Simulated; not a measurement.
## ZrCl under changes of volume

One of the cells (22.373 Å³/atom); the others are scaled copies at fixed shape and fractional positions:

```
Zr Cl
1.0
     1.70500    0.98438    8.88667
    -1.70500    0.98438    8.88667
     0.00000   -1.96876    8.88667
Zr Cl
2 2
Direct
  0.87240 0.87240 0.87240
  0.12760 0.12760 0.12760
  0.62920 0.62920 0.62920
  0.37080 0.37080 0.37080
```

```yaml
Program: an electronic-structure code
Functional: PBE
Potentials_or_basis: built-in PAW
Cutoff: "420 eV (not typed: the program's choice for these potentials)"
k_mesh: 9 × 9 × 9
Occupations: fermi-dirac, width 0.05 eV
Spin: no spin polarisation
```

```tsv
volume (Å³/atom)	energy over the lowest point (meV/atom)	pressure (GPa)	largest force (eV/Å)
21.030	?	?	?
21.478	10.37	3.6	6.021
21.925	2.84	1.8	5.740
22.373	0.00	0.2	5.470
22.820	1.40	-1.2	5.211
23.268	6.64	-2.5	4.963
23.715	15.36	-3.7	4.725
```

**Question.** What does the run at 21.030 Å³/atom give?

**Answer.** Energy over the lowest point 23.05 meV/atom; pressure 5.5 GPa; largest force 6.313 eV/Å.

Worked out: A Birch-Murnaghan fit of order 3 (a polynomial in V^(-2/3)) to the other rows has its minimum at 22.44 Å³/atom with B0 = V·E''(V) = 75 GPa and B' = 4.0 at fixed shape and positions, which overstates the stiffness. It gives 23.10 meV/atom at 21.030 Å³/atom, against the run's 23.05, and -dE/dV = 5.5 GPa, against 5.5.

Energies are extrapolated to zero smearing.

Caveats: forces of over 1 eV/Å show positions far from the minimum, so gaps and moduli don't describe the material at rest.

Cost: 7 timed runs behind this (PBE single point; inputs of 4 atoms) took 2.9 to 5.9 s of wall time each (median 4.1 s), on 2 threads of Arm Neoverse V2. Launch command: `dft run input.yaml --threads 2 --pin off --max-ram 5120MiB --backend cpu --events-out ev --progress --plain --runs-dir out`. The hosts were shared, and the program was a development build.
